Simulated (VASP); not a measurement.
# ScC (Fm-3m) in VASP: notebook

The runs below take ScC through single point, with PBEsol.

Everything below comes from runs of VASP 6.6.1. Logs are shortened: lines on timing, memory, paths and dates and some standing lists are left out, and cuts for length are marked.

## 1. The structure

The structure is cubic, space group Fm-3m (No. 225). The conventional cell has a = 4.686 Å, b = 4.686 Å, c = 4.686 Å, α = 90.00°, β = 90.00°, γ = 90.00°. Sc (site symmetry m-3m) has 6 C at 2.34 Å as nearest neighbours. C (site symmetry m-3m) has 6 Sc at 2.34 Å as nearest neighbours.

The cell comes from a database or a generator and needn't be the stable form of this composition.

## 2. Single point, PBEsol

Input file INCAR:

```
SYSTEM = ScC
ALGO = Normal
EDIFF = 1E-6
ENCUT = 520
GGA = PS
ISIF = 2
ISMEAR = 0
LASPH = .True.
LCHARG = .True.
LELF = .True.
LREAL = .False.
LVHAR = .True.
LWAVE = .False.
NBANDS = 14
NELM = 100
PREC = Accurate
SIGMA = 0.15
```

Input file KPOINTS:

```
k-points
0
Gamma
  20 20 20
  0 0 0
```

Input file POSCAR:

```
ScC
1.0
    0.0000000000      2.3428730000      2.3428730000
    2.3428730000      0.0000000000      2.3428730000
    2.3428730000      2.3428730000      0.0000000000
Sc C
1 1
Direct
    0.0000000000      0.0000000000      0.0000000000
    0.5000000000      0.5000000000      0.5000000000
```

Potentials or basis: VASP PAW PBE potentials, release 64 (Sc_sv, C).

Command:

```
> cat potpaw_PBE.64/Sc_sv/POTCAR potpaw_PBE.64/C/POTCAR > POTCAR
> mpirun -np 1 vasp_std > vasp.out
```

OUTCAR:

```text
SYSTEM = ScC
   EDIFF = 1E-6
   ENCUT = 520
   GGA = PS
   ISIF = 2
   ISMEAR = 0
   LASPH = .True.
   LREAL = .False.
   NELM = 100
   PREC = Accurate

 ion  position               nearest neighbor table
   1  0.000  0.000  0.000-   2 2.34   2 2.34   2 2.34   2 2.34   2 2.34   2 2.34
   2  0.500  0.500  0.500-   1 2.34   1 2.34   1 2.34   1 2.34   1 2.34   1 2.34

  LATTYP: Found a face centered cubic cell.
 ALAT       =     4.6857460000

  Lattice vectors:

 A1 = (   0.0000000000,   2.3428730000,   2.3428730000)
 A2 = (   2.3428730000,   0.0000000000,   2.3428730000)
 A3 = (   2.3428730000,   2.3428730000,   0.0000000000)

Analysis of symmetry for initial positions (statically):
=====================================================================
 Subroutine PRICEL returns:
 Original cell was already a primitive cell.

 Routine SETGRP: Setting up the symmetry group for a
 face centered cubic supercell.

 Subroutine GETGRP returns: Found 48 space group operations
 (whereof 48 operations were pure point group operations)
 out of a pool of 48 trial point group operations.

The static configuration has the point symmetry O_h .

Analysis of symmetry for dynamics (positions and initial velocities):
=====================================================================
 Subroutine PRICEL returns:
 Original cell was already a primitive cell.

 Routine SETGRP: Setting up the symmetry group for a
 face centered cubic supercell.

 Subroutine GETGRP returns: Found 48 space group operations
 (whereof 48 operations were pure point group operations)
 out of a pool of 48 trial point group operations.

The dynamic configuration has the point symmetry O_h .

 Subroutine INISYM returns: Found 48 space group operations
 (whereof 48 operations are pure point group operations),
 and found     1 'primitive' translations

----------------------------------------------------------------------------------------

                                     Primitive cell

  volume of cell :      25.7203

  direct lattice vectors                    reciprocal lattice vectors
     0.000000000  2.342873000  2.342873000    -0.213413190  0.213413190  0.213413190
     2.342873000  0.000000000  2.342873000     0.213413190 -0.213413190  0.213413190
     2.342873000  2.342873000  0.000000000     0.213413190  0.213413190 -0.213413190

  length of vectors
     3.313322772  3.313322772  3.313322772     0.369642488  0.369642488  0.369642488

  position of ions in fractional coordinates (direct lattice)
     0.000000000  0.000000000  0.000000000
     0.500000000  0.500000000  0.500000000
[... 84 lines left out ...]
   ISYM   =      2    0-nonsym 1-usesym 2-fastsym
   POTIM  = 0.5000    time-step for ionic-motion
   TEBEG  =    0.0;   TEEND  =   0.0 temperature during run
   PSTRESS=    0.0 pullay stress
   NELECT =      15.0000    total number of electrons
   NUPDOWN=      -1.0000    fix difference up-down
   EMIN   =  10.00;   EMAX   =-10.00  energy-range for DOS
   EFERMI =   0.00;   METHOD = LEGACY
   ISMEAR =     0;   SIGMA  =   0.15  broadening in eV -4-tet -1-fermi 0-gaus
   EFERMI_NEDOS =   21; number of points for ismear=-14 and -15
   IALGO  =     38    algorithm
   IMIX   =      4    mixing-type and parameters
     AMIX     =   0.40;   BMIX     =  1.00
     AMIX_MAG =   1.60;   BMIX_MAG =  1.00
  volume/ion in A,a.u.               =      12.86        86.78
  Fermi-wavevector in a.u.,A,eV,Ry     =   1.367770  2.584711 25.453720  1.870796
  Thomas-Fermi vector in A             =   2.493793
   LORBIT       =      0    0 simple, 1 ext, 2 COOP (PROOUT), +10 PAW based schemes
   GGA     = PS    functional components
   LHFCALC =     F    Hartree Fock is set to
   AEXX    =    0.0000 exact exchange contribution
   IVDW    =     0    specifies the selected vdW correction
   LEPSILON=     F    determine dielectric tensor
   LRPA    =     F    only Hartree local field effects (RPA)
 non-spin polarized calculation
 Gauss-broadening in eV      SIGMA  =   0.15
  energy-cutoff  :      520.00
  volume of cell :       25.72
 maximum number of plane-waves:       702
 NGX is ok and might be reduce to    28
   NGX = 13   NGY = 13   NGZ = 13

 number of electron      15.0000000 magnetization

 Free energy of the ion-electron system (eV)
  ---------------------------------------------------
  ext. energy  EPLUGINS =         0.00000000
  ---------------------------------------------------
  free energy    TOTEN  =       -16.61879696 eV

  energy without entropy =      -16.60266867  energy(sigma->0) =      -16.61073282

 E-fermi :   4.1231     XC(G=0): -11.5741

 val. band max:        4.1164689676   @ k =  -0.2500   0.0500   0.0000
 cond. band min:       4.1287860444   @ k =   0.2000   0.1000   0.0500
 fundamental gap:      0.0123170769
 Fermi energy:         4.1231026738

 k-point     1 :       0.0000    0.0000    0.0000
  band No.  band energies     occupation
      1     -43.1218      2.00000
      2     -21.6856      2.00000
      3     -21.6856      2.00000
      4     -21.6856      2.00000
      5      -6.1359      2.00000
      6       6.2904      0.00000
      7       6.2904      0.00000
      8       6.2904      0.00000
      9       7.1632      0.00000
     10       7.1632      0.00000
     11       7.1632      0.00000
     12       8.2553      0.00000
     13       8.2553      0.00000
     14      12.6736      0.00000
[... 377 lines left out ...]
      1     -43.0717      2.00000
      2     -22.0645      2.00000
      3     -21.7331      2.00000
      4     -21.7170      2.00000
      5      -4.1426      2.00000
      6       1.3492      2.00000
      7       3.4071      2.00000
      8       3.4975      2.00000
      9       8.8027      0.00000
     10       8.8975      0.00000
     11       9.3737      0.00000
     12      12.0621      0.00000
     13      12.7294      0.00000
     14      13.3911      0.00000

 [... further k-points ...]
[... 5 lines left out ...]
  --------------------------------------------------------------------------------------
  -------------------------------------------------------------------------------------
  Total       -0.7543093     -0.7543093     -0.7543093      0.0000000      0.0000000      0.0000000
  in kB      -46.9876606    -46.9876606    -46.9876606      0.0000000      0.0000000      0.0000000
  external PRESSURE =     -46.9876606 kB  Pullay stress =       0.0000000 kB

 VOLUME and BASIS-vectors are now :
 -----------------------------------------------------------------------------
  energy-cutoff  :      520.00
  volume of cell :       25.72
      direct lattice vectors                 reciprocal lattice vectors
     0.000000000  2.342873000  2.342873000    -0.213413190  0.213413190  0.213413190
     2.342873000  0.000000000  2.342873000     0.213413190 -0.213413190  0.213413190
     2.342873000  2.342873000  0.000000000     0.213413190  0.213413190 -0.213413190

 POSITION                                       TOTAL-FORCE (eV/Angst)
 -----------------------------------------------------------------------------------
      0.00000      0.00000      0.00000         0.000000      0.000000      0.000000
      2.34287      2.34287      2.34287         0.000000     -0.000000     -0.000000
 -----------------------------------------------------------------------------------
    total drift:                                0.000000      0.000000      0.000000

  FREE ENERGIE OF THE ION-ELECTRON SYSTEM (eV)
  ---------------------------------------------------
  free  energy   TOTEN  =       -16.6187969625 eV

  energy  without entropy=      -16.6026686707  energy(sigma->0) =      -16.61073282
```

OSZICAR:

```text
N       E                     dE             d eps       ncg     rms          rms(c)
DAV:   1     0.101139194001E+03    0.10114E+03   -0.66827E+03  7208   0.109E+03
DAV:   2    -0.132405544307E+02   -0.11438E+03   -0.10999E+03  7320   0.330E+02
DAV:   3    -0.193304531187E+02   -0.60899E+01   -0.57267E+01 11284   0.738E+01
DAV:   4    -0.194568252984E+02   -0.12637E+00   -0.12499E+00  8584   0.815E+00
DAV:   5    -0.194591688684E+02   -0.23436E-02   -0.23423E-02  9876   0.968E-01    0.121E+01
DAV:   6    -0.166746547193E+02    0.27845E+01   -0.52624E+00 11306   0.327E+01    0.409E+00
DAV:   7    -0.166488903337E+02    0.25764E-01   -0.26680E-01  9060   0.452E+00    0.295E+00
DAV:   8    -0.166320195435E+02    0.16871E-01   -0.17418E-01 10976   0.376E+00    0.159E+00
DAV:   9    -0.166216823198E+02    0.10337E-01   -0.10390E-02 10204   0.762E-01    0.734E-01
DAV:  10    -0.166192741190E+02    0.24082E-02   -0.34189E-03 11098   0.585E-01    0.285E-01
DAV:  11    -0.166188037086E+02    0.47041E-03   -0.11497E-03 11120   0.266E-01    0.391E-02
DAV:  12    -0.166187975310E+02    0.61777E-05   -0.24184E-05 10806   0.604E-02    0.359E-03
DAV:  13    -0.166187969625E+02    0.56852E-06   -0.42691E-07  5824   0.101E-02
   1 F= -.16618797E+02 E0= -.16610733E+02  d E =-.161283E-01
```

Wall time 92 s (1 thread of Intel Xeon Platinum 8259CL at 2.50GHz (Skylake/Cascade Lake), shared host); peak memory 0.23 GiB.

Results:

```
Free energy            : -16.6188 eV
Pressure               : -4.7 GPa
Band gap on the k mesh : none (metal or under the smearing width)
```

Levels at points of the mesh, in eV from the Fermi level:
```csv
k point,band 6,band 7,band 8,band 9,band 10,band 11
"(0.00, 0.00, 0.00)",2.17,2.17,2.17,3.04,3.04,3.04
"(0.50, 0.00, 0.00)",-3.69,-0.96,-0.96,5.25,5.25,5.85
"(0.50, 0.50, 0.00)",-1.78,0.74,0.87,0.87,5.13,5.89
```

Caveat: the PAW data sets were made with another functional, which shifts forces and pressure a little.

## 3. Single point, PBEsol

Input file INCAR:

```
SYSTEM = ScC
PREC     = Accurate       ! precision mode
ENCUT    = 520            ! plane-wave cutoff, eV
EDIFF    = 1E-6           ! SCF threshold, eV
ISMEAR   = 0              ! smearing method
SIGMA    = 0.15           ! smearing width, eV
LREAL    = .FALSE.        ! projectors in reciprocal space
LASPH    = .TRUE.         ! aspherical terms in the spheres
NELM     = 100            ! most SCF steps
ALGO     = Fast           ! electronic algorithm
ISIF     = 2              ! what is computed and relaxed
LWAVE    = .FALSE.        ! write WAVECAR
LCHARG   = .TRUE.         ! write CHGCAR
GGA      = PS             ! functional
LELF     = .TRUE.         ! ELF
LVHAR    = .TRUE.       
NBANDS   = 14             ! bands
```

Input file KPOINTS:

```
Automatic mesh
0
G
  18 18 18
  0 0 0
```

POSCAR is that of step 2.

Potentials or basis: VASP PAW PBE potentials, release 64 (Sc_sv, C).

Command:

```
> cat potpaw_PBE.64/Sc_sv/POTCAR potpaw_PBE.64/C/POTCAR > POTCAR
> mpirun -np 1 vasp_std > vasp.out
```

OUTCAR:

```text
SYSTEM = ScC
   PREC = Accurate
   ENCUT = 520
   EDIFF = 1E-6
   ISMEAR = 0
   LREAL = .FALSE.
   LASPH = .TRUE.
   NELM = 100
   ISIF = 2
   GGA = PS

 ion  position               nearest neighbor table
   1  0.000  0.000  0.000-   2 2.34   2 2.34   2 2.34   2 2.34   2 2.34   2 2.34
   2  0.500  0.500  0.500-   1 2.34   1 2.34   1 2.34   1 2.34   1 2.34   1 2.34

  LATTYP: Found a face centered cubic cell.
 ALAT       =     4.6857460000

  Lattice vectors:

 A1 = (   0.0000000000,   2.3428730000,   2.3428730000)
 A2 = (   2.3428730000,   0.0000000000,   2.3428730000)
 A3 = (   2.3428730000,   2.3428730000,   0.0000000000)
[... 588 lines left out ...]
     11       8.6150      0.00000
     12      10.4920      0.00000
     13      11.3788      0.00000
     14      14.1481      0.00000

 [... further k-points ...]
[... 5 lines left out ...]
  --------------------------------------------------------------------------------------
  -------------------------------------------------------------------------------------
  Total       -0.7493969     -0.7493969     -0.7493969      0.0000000      0.0000000      0.0000000
  in kB      -46.6816545    -46.6816545    -46.6816545      0.0000000      0.0000000      0.0000000
  external PRESSURE =     -46.6816545 kB  Pullay stress =       0.0000000 kB

 VOLUME and BASIS-vectors are now :
 -----------------------------------------------------------------------------
  energy-cutoff  :      520.00
  volume of cell :       25.72
      direct lattice vectors                 reciprocal lattice vectors
     0.000000000  2.342873000  2.342873000    -0.213413190  0.213413190  0.213413190
     2.342873000  0.000000000  2.342873000     0.213413190 -0.213413190  0.213413190
     2.342873000  2.342873000  0.000000000     0.213413190  0.213413190 -0.213413190

 POSITION                                       TOTAL-FORCE (eV/Angst)
 -----------------------------------------------------------------------------------
      0.00000      0.00000      0.00000         0.000000      0.000000      0.000000
      2.34287      2.34287      2.34287        -0.000000     -0.000000     -0.000000
 -----------------------------------------------------------------------------------
    total drift:                                0.000000      0.000000      0.000000

  FREE ENERGIE OF THE ION-ELECTRON SYSTEM (eV)
  ---------------------------------------------------
  free  energy   TOTEN  =       -16.6193730030 eV

  energy  without entropy=      -16.6041867063  energy(sigma->0) =      -16.61177985
```

Run time: 86 s. Hardware: 1 thread of Intel Xeon Platinum 8259CL at 2.50GHz (Skylake/Cascade Lake), shared host; peak memory 0.21 GiB.

What came out:

* Free energy: -16.6194 eV
* Pressure: -4.7 GPa
* Band gap on the k mesh: none (metal or under the smearing width)

Caveat: the PAW data sets were made with another functional, which shifts forces and pressure a little.
